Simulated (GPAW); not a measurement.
# PbSe (Clausthalite) (Fm-3m) in GPAW: a series of runs

One crystal, PbSe (Clausthalite), is run at these levels: LDA, PBEsol, BLYP+D3(BJ), PBE; tasks: electron localisation function, relaxation of cell and atoms, single point.

Program: GPAW 26.7.0. These are calculated values, not measurements. Logs are shortened: lines on timing, memory, paths and dates and some standing lists are left out, and cuts for length are marked. The log counts tension as positive stress, the text compression.

**Experimental background.**

From a printed reference work, monograph, for a bulk crystal of PbSe: band gap 0.28 eV (direct) at 300 K; band gap 0.15 eV (direct) at 4.2 K.

The results are compared with them further down.

## 1. The structure

The structure is cubic, space group Fm-3m (No. 225). The conventional cell has a = 6.121 Å, b = 6.121 Å, c = 6.121 Å, α = 90.00°, β = 90.00°, γ = 90.00°. Around Pb (site symmetry m-3m) lie 6 Se at 3.06 Å. Se (site symmetry m-3m) has 6 Pb at 3.06 Å as nearest neighbours.

## 2. Electron localisation function, LDA

Contents of run.py:

```python
from ase import Atoms
from ase.dft.bandgap import bandgap
from ase.io import write
from ase.units import Bohr, GPa
from gpaw import GPAW, PW, setup_paths
from gpaw.elf import elf_from_dft_calculation

setup_paths.insert(0, '.')

atoms = Atoms(['Pb', 'Se'],
              cell=[[0.0, 3.06065, 3.06065],
                    [3.06065, 0.0, 3.06065],
                    [3.06065, 3.06065, 0.0]],
              scaled_positions=[[0.0, 0.0, 0.0],
                                [0.5, 0.5, 0.5]],
              pbc=True)

calc = GPAW(mode=PW(510),
            xc='LDA',
            kpts={'size': (5, 5, 5), 'gamma': True},
            occupations={'name': 'fermi-dirac', 'width': 0.01},
            nbands=19,
            convergence={'density': 1e-05, 'energy': 1e-05},
            random=True,
            maxiter=150,
            txt='gpaw.txt')
atoms.calc = calc
energy = atoms.get_potential_energy()
forces = atoms.get_forces()
stress = atoms.get_stress()
calc.write('gs.gpw')
write('result.traj', atoms)
print(f'Energy: {energy:.6f} eV')
print('Forces (eV/A):')
print(forces.round(4))
print('Stress (GPa):', (stress / GPa).round(3))
print('Fermi level:', round(calc.get_fermi_level(), 4), 'eV')
print(f'Gap: {bandgap(calc)[0]:.4f} eV, direct: {bandgap(calc, direct=True)[0]:.4f} eV')

# fields on the real-space grid
write('density.cube', atoms, data=calc.get_pseudo_density() * Bohr**3)
write('potential.cube', atoms, data=calc.get_electrostatic_potential())
write('elf.cube', atoms, data=elf_from_dft_calculation(calc).data)
```

Potentials or basis: PAW data sets generated in the run's folder for this functional, pw.

Command:

```
$ gpaw-setup -f LDA Pb Se
$ OMP_NUM_THREADS=1 python run.py
```

gpaw.txt:

```text
__  _  _
 | _ |_)|_||  |
 |__||  | ||/\| - 26.7.0

Input parameters:
  mode=PW(ecut=510.0),
  convergence={'density': 1e-05, 'energy': 1e-05},
  kpts=MonkhorstPack(size=(5, 5, 5), gamma=True),
  maxiter=150,
  nbands=19,
  occupations=Occupations(name='fermi-dirac', width=0.01),
  random=True,
  xc=XC(name='LDA')
Initializing wave functions with random numbers

                Se

       Pb

Atoms  # Å, Bohr magnetons
|   | symbol |        x |        y |        z |    initial magnetic moments |
|---|--------|----------|----------|----------|-----------------------------|
| 0 |     Pb | 0.000000 | 0.000000 | 0.000000 | ( 0.0000,  0.0000,  0.0000) |
| 1 |     Se | 3.060650 | 3.060650 | 3.060650 | ( 0.0000,  0.0000,  0.0000) |

Unit cell  # Å
| periodic |        x |        y |        z |  lengths |    angles |
|----------|----------|----------|----------|----------|-----------|
|      yes | 0.000000 | 3.060650 | 3.060650 | 4.328413 | 60.000000 |
|      yes | 3.060650 | 0.000000 | 3.060650 | 4.328413 | 60.000000 |
|      yes | 3.060650 | 3.060650 | 0.000000 | 4.328413 | 60.000000 |

Number of symmetries: 48
Symmetry operations  # r_c * U_cc + t_c -> r_c
|    | kind |            matrix            |
|----|------|------------------------------|
|  0 |  σ   |  1, 0, 0,  1, 0,-1,  1,-1, 0 |
|  1 |  C2  |  1, 0, 0,  1,-1, 0,  1, 0,-1 |
|  2 |  E   |  1, 0, 0,  0, 1, 0,  0, 0, 1 |
|  3 |  σ   |  1, 0, 0,  0, 0, 1,  0, 1, 0 |
|  4 |  C4  |  1, 0,-1,  1, 0, 0,  1,-1, 0 |
|  5 |  S6  |  1, 0,-1,  1,-1, 0,  1, 0, 0 |
|  6 |  σ   |  1, 0,-1,  0, 1,-1,  0, 0,-1 |
|  7 |  C3  |  1, 0,-1,  0, 0,-1,  0, 1,-1 |
|  8 |  S6  |  1,-1, 0,  1, 0, 0,  1, 0,-1 |
|  9 |  C4  |  1,-1, 0,  1, 0,-1,  1, 0, 0 |
| 10 |  C3  |  1,-1, 0,  0,-1, 1,  0,-1, 0 |
| 11 |  σ   |  1,-1, 0,  0,-1, 0,  0,-1, 1 |
| 12 |  σ   |  0, 1, 0,  1, 0, 0,  0, 0, 1 |
| 13 |  C4  |  0, 1, 0,  0, 1,-1, -1, 1, 0 |
| 14 |  C3  |  0, 1, 0,  0, 0, 1,  1, 0, 0 |
| 15 |  S6  |  0, 1, 0, -1, 1, 0,  0, 1,-1 |
| 16 |  C2  |  0, 1,-1,  1, 0,-1,  0, 0,-1 |
| 17 |  σ   |  0, 1,-1,  0, 1, 0, -1, 1, 0 |
| 18 |  S4  |  0, 1,-1,  0, 0,-1,  1, 0,-1 |
| 19 |  C4  |  0, 1,-1, -1, 1, 0,  0, 1, 0 |
| 20 |  C3  |  0, 0, 1,  1, 0, 0,  0, 1, 0 |
| 21 |  σ   |  0, 0, 1,  0, 1, 0,  1, 0, 0 |
| 22 |  S6  |  0, 0, 1,  0,-1, 1, -1, 0, 1 |
| 23 |  C4  |  0, 0, 1, -1, 0, 1,  0,-1, 1 |
| 24 |  S4  |  0, 0,-1,  1, 0,-1,  0, 1,-1 |
| 25 |  C3  |  0, 0,-1,  0, 1,-1,  1, 0,-1 |
| 26 |  C2  |  0, 0,-1,  0,-1, 0, -1, 0, 0 |
| 27 |  S6  |  0, 0,-1, -1, 0, 0,  0,-1, 0 |
| 28 |  S4  |  0,-1, 1,  1,-1, 0,  0,-1, 0 |
| 29 |  C4  |  0,-1, 1,  0, 0, 1, -1, 0, 1 |
| 30 |  C2  |  0,-1, 1,  0,-1, 0,  1,-1, 0 |
| 31 |  σ   |  0,-1, 1, -1, 0, 1,  0, 0, 1 |
| 32 |  C3  |  0,-1, 0,  1,-1, 0,  0,-1, 1 |
| 33 |  S6  |  0,-1, 0,  0, 0,-1, -1, 0, 0 |
| 34 |  S4  |  0,-1, 0,  0,-1, 1,  1,-1, 0 |
| 35 |  C2  |  0,-1, 0, -1, 0, 0,  0, 0,-1 |
| 36 |  C2  | -1, 1, 0,  0, 1, 0,  0, 1,-1 |
| 37 |  S6  | -1, 1, 0,  0, 1,-1,  0, 1, 0 |
| 38 |  S4  | -1, 1, 0, -1, 0, 1, -1, 0, 0 |
| 39 |  C3  | -1, 1, 0, -1, 0, 0, -1, 0, 1 |
| 40 |  S6  | -1, 0, 1,  0, 0, 1,  0,-1, 1 |
| 41 |  C2  | -1, 0, 1,  0,-1, 1,  0, 0, 1 |
| 42 |  C3  | -1, 0, 1, -1, 1, 0, -1, 0, 0 |
| 43 |  S4  | -1, 0, 1, -1, 0, 0, -1, 1, 0 |
| 44 |  C2  | -1, 0, 0,  0, 0,-1,  0,-1, 0 |
| 45 |  i   | -1, 0, 0,  0,-1, 0,  0, 0,-1 |
| 46 |  σ   | -1, 0, 0, -1, 1, 0, -1, 0, 1 |
| 47 |  C2  | -1, 0, 0, -1, 0, 1, -1, 1, 0 |

BZ-sampling:
  Number of BZ points: 125
  Number of IBZ points: 10

  Monkhorst-Pack size: [5, 5, 5]
  Monkhorst-Pack shift: [0, 0, 0]

K-points  # in reciprocal-cell coordinates
|   |                                coordinates |     weight |
|---|--------------------------------------------|------------|
| 0 | (  0.00000000,   0.00000000,   0.00000000) | 0.00800000 |
| 1 | (  0.20000000,   0.20000000,   0.00000000) | 0.04800000 |
| 2 | (  0.20000000,   0.20000000,   0.20000000) | 0.06400000 |
| 3 | (  0.40000000,   0.20000000,  -0.20000000) | 0.19200000 |
| 4 | (  0.40000000,   0.20000000,   0.20000000) | 0.09600000 |
| 5 | (  0.40000000,   0.40000000,  -0.40000000) | 0.19200000 |
| 6 | (  0.40000000,   0.40000000,  -0.20000000) | 0.09600000 |
| 7 | (  0.40000000,   0.40000000,   0.00000000) | 0.04800000 |
| 8 | (  0.40000000,   0.40000000,   0.20000000) | 0.19200000 |
| 9 | (  0.40000000,   0.40000000,   0.40000000) | 0.06400000 |

Plane wave coefficients: 1524
Cutoff: 510.0 eV

Spin-components: 1 (collinear spins)
Bands:           19
Projectors:      11
Spin-degeneracy: 2
Datatype:        complex128

Parallelization:
  kpt:    1
  domain: 1
  band:   1

Density:
  Valence electrons: 20.0
  Components: 1
  Grid points: [24 24 24]
  Charge: 0.0  # |e|

Potential:
  Grid points: [24 24 24]

species:
  Pb:
    name:    Lead
    Z:       82.0
    valence: 14
    core:    68
    charge:  0.0  # [|e|]
    compensation charges:
      type: gauss
      rc: 0.38  # [Å]
      lmax: 2
    cutoffs:
      filter: 2.36  # [Å]
      core: 2.43  # [Å]
    projectors
    | kind |    occ | energy [eV] | rcut [Å] |
    |------|--------|-------------|----------|
    |   6s |  2.000 |     -12.249 |    1.259 |
    |   6p |  2.000 |      -3.713 |    1.275 |
    |   5d | 10.000 |     -21.326 |    1.217 |
    |    s |        |      14.962 |    1.259 |
    |    p |        |      23.498 |    1.275 |
    |    d |        |       5.885 |    1.217 |

    Using partial waves for Pb as LCAO basis

  Se:
    name:    Selenium
    Z:       34.0
    valence: 6
    core:    28
    charge:  0.0  # [|e|]
    compensation charges:
      type: gauss
      rc: 0.27  # [Å]
      lmax: 2
    cutoffs:
      filter: 1.77  # [Å]
      core: 2.67  # [Å]
    projectors
    | kind |    occ | energy [eV] | rcut [Å] |
    |------|--------|-------------|----------|
    |   4s |  2.000 |     -17.472 |    0.847 |
    |   4p |  4.000 |      -6.656 |    1.005 |
    |    s |        |       9.739 |    0.847 |
    |    p |        |      20.555 |    1.005 |
    |    d |        |       0.000 |    0.847 |

    Using partial waves for Se as LCAO basis

Reference energy: -632988.107265  # eV

eigensolver:
  PPCG
  Converge bands: occupied
  niter=2

density mixing:
  MSR1-Mixer
  Pratt-step length: 0.05
  Maximum mixing coefficient: 0.75
  Old densities: 10
  SVD Regularization: 0.005
  Good broyden scale: 1.0
  Trust region scale: 1.0
  Backstep threshold: 4.0
  History deletion threshold: 6.0
  Fourier metric: weight=20.0, sigma=0.015

occupation numbers:
  Fermi-Dirac:
    width: 0.0100  # eV

poisson solver:
  ecut: 4080.0  # eV

xc functional:
  name: None

convergence criteria:
- Maximum integral of absolute [dens]ity change: 1e-05 electrons / valence electron
- Maximum [total energy] change in last 3 cyles: 1e-05 eV / valence electron
- Maximum integral of absolute [eigenst]ate change: 4e-08 eV^2 / valence electron
maximum number of iterations: 150

SCF iterations
|iter     | |      energy | eigst |  dens |
|---------|-|-------------|-------|-------|
|iter:   1| |   34.802103 | +3.23 |       |
|iter:   2| |   -9.538946 | +1.25 | -0.72 |
|iter:   3| |  -10.010842 | -0.03 | -1.19 |
|iter:   4| |   -9.787773 | -1.64 | -1.21 |
|iter:   5| |   -9.716231 | -1.99 | -1.43 |
|iter:   6| |   -9.716936 | -4.22 | -1.75 |
|iter:   7| |   -9.713109 | -3.91 | -1.84 |
|iter:   8| |   -9.712412 | -4.70 | -2.14 |
|iter:   9| |   -9.710966 | -5.01 | -2.16 |
|iter:  10| |   -9.710614 | -5.89 | -2.25 |
|iter:  11| |   -9.710053 | -5.64 | -2.28 |
|iter:  12| |   -9.708630 | -4.42 | -2.35 |
|iter:  13| |   -9.708546 | -4.94 | -2.93 |
|iter:  14| |   -9.708546c| -6.94 | -4.08 |
|iter:  15| |   -9.708546c| -7.79c| -4.47 |
|iter:  16| |   -9.708546c| -8.23c| -5.22c|

Converged in 16 steps
Energy contributions relative to reference atoms: (reference = -632988.107265)

Energy contributions:
  Kinetic:          14.423097
  Coulomb:         -15.159473
  Zero:             -0.063909
  External:          0.000000
  Xc:               -8.908261
  Entropy:          -0.000000
  Spinorbit:         0.000000
  ----------------------------
  Free energy:      -9.708546
  Extrapolated:     -9.708546

dipole moment: (-25.965956, -25.965956, -25.965956)  # |e|*Ang

Fermi level: 5.654
Eigenvalues  # (at kpt = [0.000, 0.000, 0.000])
| band index |      eig [eV] | occ [0-2] |
|------------|---------------|-----------|
|          0 |       -10.975 |     2.000 |
|        ... |               |           |
|          2 |       -10.966 |     2.000 |
|          3 |       -10.966 |     2.000 |
|          4 |       -10.966 |     2.000 |
|          5 |        -7.864 |     2.000 |
|          6 |        -0.620 |     2.000 |
|          7 |         3.890 |     2.000 |
[... 9 lines left out ...]
|         17 |        14.041 |     0.000 |
|         18 |        14.800 |     0.000 |

Gap: 1.100 eV
Transition (v -> c):
  (s=0, k=4, n=9, [0.40, 0.20, 0.20]) -> (s=0, k=9, n=10, [0.40, 0.40, 0.40])
Direct/indirect transitions are different
Direct gap: 1.129 eV
Transition at: (s=0, k=9, n=9, [0.40, 0.40, 0.40])

Forces  # eV/Ang
|       x |        y |        z |
|---------|----------|----------|
| 0.00000 |  0.00000 | -0.00000 |  # Pb   0
| 0.00000 | -0.00000 |  0.00000 |  # Se   1

Stress tensor  # eV/Ang^3
|         x |         y |         z |
|-----------|-----------|-----------|
|  0.016496 | -0.000000 | -0.000000 |
| -0.000000 |  0.016496 | -0.000000 |
| -0.000000 | -0.000000 |  0.016496 |

# Writing to gs.gpw (mode='')
```

It took 16 s on 1 thread of Arm Neoverse V1, shared host; peak memory 0.14 GiB.

What came out:

```yaml
Free_energy: -9.7085 eV
Pressure: -2.6 GPa
```

Levels at points of the mesh, in eV from the Fermi level:
| k point | band 6 | band 7 | band 8 | band 9 | band 10 | band 11 | band 12 | band 13 | band 14 | band 15 |
| --- | --- | --- | --- | --- | --- | --- | --- | --- | --- | --- |
| (0.00, 0.00, 0.00) | -13.52 | -6.27 | -1.76 | -1.76 | -1.76 | 4.68 | 4.68 | 4.68 | 6.62 | 6.62 |

Caveat: the k mesh is coarse; the cutoff is short for stress and forces, so pressures can be off by a GPa or more; this odd mesh misses L, where the gap lies, so gap, dielectric constants and Born charges aren't listed. The run has no spin-orbit coupling, so splittings on Pb are missing.

## 3. Electron localisation function, PBEsol

run.py, as its differences from that of step 2:

```diff
@@ -1,4 +1,5 @@
+import spglib
 from ase import Atoms
 from ase.dft.bandgap import bandgap
-from ase.io import write
+from ase.io import read, write
 from ase.units import Bohr, GPa
@@ -9,12 +10,9 @@
 
-atoms = Atoms(['Pb', 'Se'],
-              cell=[[0.0, 3.06065, 3.06065],
-                    [3.06065, 0.0, 3.06065],
-                    [3.06065, 3.06065, 0.0]],
-              scaled_positions=[[0.0, 0.0, 0.0],
-                                [0.5, 0.5, 0.5]],
-              pbc=True)
+atoms = read('PbSe.cif')
+cell, positions, numbers = spglib.find_primitive(
+    (atoms.cell[:], atoms.get_scaled_positions(), atoms.numbers), symprec=1e-4)
+atoms = Atoms(numbers, cell=cell, scaled_positions=positions, pbc=True)
 
-calc = GPAW(mode=PW(510),
-            xc='LDA',
+calc = GPAW(mode=PW(230),
+            xc='PBEsol',
             kpts={'size': (5, 5, 5), 'gamma': True},
```

Contents of PbSe.cif:

```cif
data_PbSe
_cell_length_a 6.12130000
_cell_length_b 6.12130000
_cell_length_c 6.12130000
_cell_angle_alpha 90.00000000
_cell_angle_beta 90.00000000
_cell_angle_gamma 90.00000000
_space_group_name_H-M_alt 'Fm-3m'
_space_group_name_Hall '-F 4 2 3'
_space_group_IT_number 225
loop_
_space_group_symop_operation_xyz
'x,y,z'
'-x,-y,-z'
'-y,x,z'
'y,-x,-z'
'-x,-y,z'
'x,y,-z'
'y,-x,z'
'-y,x,-z'
'x,-y,-z'
'-x,y,z'
'-y,-x,-z'
'y,x,z'
'-x,y,-z'
'x,-y,z'
'y,x,-z'
'-y,-x,z'
'z,x,y'
'-z,-x,-y'
'z,-y,x'
'-z,y,-x'
'z,-x,-y'
'-z,x,y'
'z,y,-x'
'-z,-y,x'
'-z,x,-y'
'z,-x,y'
'-z,-y,-x'
'z,y,x'
'-z,-x,y'
'z,x,-y'
'-z,y,x'
'z,-y,-x'
'y,z,x'
'-y,-z,-x'
'x,z,-y'
'-x,-z,y'
'-y,z,-x'
'y,-z,x'
'-x,z,y'
'x,-z,-y'
'-y,-z,x'
'y,z,-x'
'-x,-z,-y'
'x,z,y'
'y,-z,-x'
'-y,z,x'
'x,-z,y'
'-x,z,-y'
'x,y+1/2,z+1/2'
'-x,-y+1/2,-z+1/2'
'-y,x+1/2,z+1/2'
[... 62 lines left out ...]
'-z+1/2,-x,-y+1/2'
'z+1/2,-y,x+1/2'
'-z+1/2,y,-x+1/2'
'z+1/2,-x,-y+1/2'
'-z+1/2,x,y+1/2'
'z+1/2,y,-x+1/2'
'-z+1/2,-y,x+1/2'
'-z+1/2,x,-y+1/2'
'z+1/2,-x,y+1/2'
'-z+1/2,-y,-x+1/2'
'z+1/2,y,x+1/2'
'-z+1/2,-x,y+1/2'
'z+1/2,x,-y+1/2'
'-z+1/2,y,x+1/2'
'z+1/2,-y,-x+1/2'
'y+1/2,z,x+1/2'
'-y+1/2,-z,-x+1/2'
'x+1/2,z,-y+1/2'
'-x+1/2,-z,y+1/2'
'-y+1/2,z,-x+1/2'
'y+1/2,-z,x+1/2'
'-x+1/2,z,y+1/2'
'x+1/2,-z,-y+1/2'
'-y+1/2,-z,x+1/2'
'y+1/2,z,-x+1/2'
'-x+1/2,-z,-y+1/2'
'x+1/2,z,y+1/2'
'y+1/2,-z,-x+1/2'
'-y+1/2,z,x+1/2'
'x+1/2,-z,y+1/2'
'-x+1/2,z,-y+1/2'
'x+1/2,y+1/2,z'
'-x+1/2,-y+1/2,-z'
'-y+1/2,x+1/2,z'
'y+1/2,-x+1/2,-z'
'-x+1/2,-y+1/2,z'
'x+1/2,y+1/2,-z'
'y+1/2,-x+1/2,z'
'-y+1/2,x+1/2,-z'
'x+1/2,-y+1/2,-z'
'-x+1/2,y+1/2,z'
'-y+1/2,-x+1/2,-z'
'y+1/2,x+1/2,z'
'-x+1/2,y+1/2,-z'
'x+1/2,-y+1/2,z'
'y+1/2,x+1/2,-z'
'-y+1/2,-x+1/2,z'
'z+1/2,x+1/2,y'
'-z+1/2,-x+1/2,-y'
'z+1/2,-y+1/2,x'
'-z+1/2,y+1/2,-x'
'z+1/2,-x+1/2,-y'
'-z+1/2,x+1/2,y'
'z+1/2,y+1/2,-x'
'-z+1/2,-y+1/2,x'
'-z+1/2,x+1/2,-y'
'z+1/2,-x+1/2,y'
'-z+1/2,-y+1/2,-x'
'z+1/2,y+1/2,x'
'-z+1/2,-x+1/2,y'
'z+1/2,x+1/2,-y'
'-z+1/2,y+1/2,x'
'z+1/2,-y+1/2,-x'
'y+1/2,z+1/2,x'
'-y+1/2,-z+1/2,-x'
'x+1/2,z+1/2,-y'
'-x+1/2,-z+1/2,y'
'-y+1/2,z+1/2,-x'
'y+1/2,-z+1/2,x'
'-x+1/2,z+1/2,y'
'x+1/2,-z+1/2,-y'
'-y+1/2,-z+1/2,x'
'y+1/2,z+1/2,-x'
'-x+1/2,-z+1/2,-y'
'x+1/2,z+1/2,y'
'y+1/2,-z+1/2,-x'
'-y+1/2,z+1/2,x'
'x+1/2,-z+1/2,y'
'-x+1/2,z+1/2,-y'
loop_
_atom_site_label
_atom_site_type_symbol
_atom_site_symmetry_multiplicity
_atom_site_Wyckoff_symbol
_atom_site_fract_x
_atom_site_fract_y
_atom_site_fract_z
_atom_site_occupancy
Pb1 Pb 4 a 0.0000000000 0.0000000000 0.0000000000 1
Se1 Se 4 b 0.5000000000 0.0000000000 0.0000000000 1
```

Potentials or basis: PAW data sets generated in the run's folder for this functional, pw.

Command:

```
$ gpaw-setup -f PBEsol Pb Se
$ OMP_NUM_THREADS=1 python run.py
```

Run time: 10 s. Hardware: 1 thread of Arm Neoverse V1, shared host; peak memory 0.12 GiB.

These settings aren't checked as converged: the numbers below hold their error.

Results:

| Item | Value |
| --- | --- |
| Free energy | -8.1934 eV |
| Pressure | -1.9 GPa |

Caveat: the cutoff is short for stress and forces, so pressures can be off by a GPa or more; this odd mesh misses L, where the gap lies, so gap, dielectric constants and Born charges aren't listed.

## 4. Relaxation of cell and atoms, BLYP+D3(BJ), target pressure -2 GPa, at which the enthalpy is minimised

Contents of run.py:

```python
from ase.calculators.mixing import SumCalculator
from ase.filters import FrechetCellFilter
from ase.io import read, write
from ase.optimize import BFGS
from ase.units import GPa
from dftd3.ase import DFTD3
from gpaw import GPAW, PW, setup_paths

setup_paths.insert(0, '.')

atoms = read('PbSe.xyz')

calc = GPAW(mode=PW(600),
            xc='BLYP',
            kpts={'size': (8, 8, 8), 'gamma': True},
            occupations={'name': 'fermi-dirac', 'width': 0.05},
            nbands=19,
            convergence={'density': 1e-05, 'forces': 0.0001},
            eigensolver='davidson',
            maxiter=150,
            txt='gpaw.txt')
atoms.calc = SumCalculator([calc, DFTD3(method='blyp', damping='d3bj')])
opt = BFGS(FrechetCellFilter(atoms, scalar_pressure=-2 * GPa), trajectory='relax.traj', logfile='-')
done = opt.run(fmax=0.02, steps=40)
calc.write('gs.gpw')
write('result.traj', atoms)
print('Converged:', done)
print('Cell:', atoms.cell.cellpar().round(4))
print('Volume:', round(atoms.get_volume(), 4))
print(atoms.get_scaled_positions().round(5))
```

Contents of PbSe.xyz:

```xyz
2
Lattice="0.0000000000 3.0606500000 3.0606500000 3.0606500000 0.0000000000 3.0606500000 3.0606500000 3.0606500000 0.0000000000" Properties=species:S:1:pos:R:3 pbc="T T T"
Pb     0.0000000000      0.0000000000      0.0000000000
Se     3.0606500000      3.0606500000      3.0606500000
```

Command:

```
$ gpaw-setup -f BLYP Pb Se
$ OMP_NUM_THREADS=1 python run.py
```

It took 89 s on 1 thread of Arm Neoverse V1, shared host; peak memory 0.26 GiB.

It converged, with:

* Free energy: -8.9499 eV
* Relaxed volume: 30.63 Å³/atom
* Relaxed cell: a = 4.425 Å, b = 4.425 Å, c = 4.425 Å, α = 60.00°, β = 60.00°, γ = 60.00°
* Space group after relaxing (to 0.05 Å): Fm-3m (No. 225)
* Energy change on relaxing (the enthalpy is what falls): +9.7 meV/atom
* Ionic steps: 5
* Pressure after relaxing: -2.0 GPa
* Band gap on the k mesh: 0.56 eV, direct
* Dispersion energy per atom: -0.810 eV

The path:
```csv
step,energy change (eV),largest force (eV/Å),pressure (GPa),volume (Å³)
1,0.0000,0.0000,0.78,57.34
2,-0.0019,0.0000,0.22,57.96
3,0.0115,0.0000,-1.71,60.58
4,0.0163,0.0000,-1.89,61.01
5,0.0193,0.0000,-1.97,61.26
```

Final structure:
```
Pb Se
1.0
     0.00000    3.12886    3.12886
     3.12886    0.00000    3.12886
     3.12886    3.12886    0.00000
Pb Se
1 1
Cartesian
  0.0000 0.0000 0.0000
  3.1289 3.1289 3.1289
```

Levels at points of the mesh, in eV from the valence-band top:
| k point | band 8 | band 9 | band 10 | band 11 | band 12 | band 13 |
| --- | --- | --- | --- | --- | --- | --- |
| (0.00, 0.00, 0.00) | -1.55 | -1.55 | -1.55 | 4.47 | 4.47 | 4.47 |
| (0.50, 0.50, 0.00) | -4.32 | -2.76 | -2.76 | 4.33 | 5.28 | 5.28 |
| (0.50, 0.50, 0.50) | -1.16 | -1.16 | 0.00 | 0.56 | 1.82 | 1.82 |

Caveat: the real-space grid changes only in steps as the cell moves; spin-orbit coupling is left out, which as a rule narrows the gap of such compounds by several tenths of an eV. A k mesh can miss the band edges.

(Continued in part 2 of 2.)
